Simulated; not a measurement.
# LaBPd3 under changes of volume

One of the cells (15.127 Å³/atom); the others are scaled copies at fixed shape and fractional positions:

```xyz
5
Lattice="4.2290 0.0000 0.0000 0.0000 4.2290 0.0000 0.0000 0.0000 4.2290" Properties=species:S:1:pos:R:3 pbc="T T T"
La    0.0000    0.0000    0.0000
Pd    2.1145    2.1145    0.0000
Pd    2.1145    0.0000    2.1145
Pd    0.0000    2.1145    2.1145
B     2.1145    2.1145    2.1145
```

* Program: an electronic-structure code
* Functional: PBE
* Potentials or basis: built-in PAW
* Cutoff: 420 eV (not typed: the program's choice for these potentials)
* k mesh: 6 × 6 × 6
* Occupations: fermi-dirac, width 0.05 eV
* Spin: no spin polarisation

```csv
volume (Å³/atom),energy over the lowest point (meV/atom),pressure (GPa)
14.219,254.29,37.3
14.522,?,?
14.824,134.66,26.4
15.127,89.24,21.7
15.429,52.17,17.5
15.732,22.67,13.7
16.034,0.00,10.3
```

Task: What does the run at 14.522 Å³/atom give?

Result: Energy over the lowest point 189.33 meV/atom; pressure 31.6 GPa.

Worked out: A Birch-Murnaghan fit of order 3 (a polynomial in V^(-2/3)) to the other rows has no minimum within the range. It gives 189.25 meV/atom at 14.522 Å³/atom, against the run's 189.33, and -dE/dV = 31.6 GPa, against 31.6.

Energies are extrapolated to zero smearing.

Time and hardware: 7 timed runs behind this (PBE single point; inputs of 5 atoms) needed 0.9 to 1.4 s of wall time each (median 1.1 s), on 2 threads of Intel Xeon Platinum 8581C (Emerald Rapids). Launch command: `dft run input.yaml --threads 2 --pin off --max-ram 5120MiB --backend cpu --events-out ev --progress --plain --runs-dir out`. The hosts were shared, so the times are rough. The program was a development build.
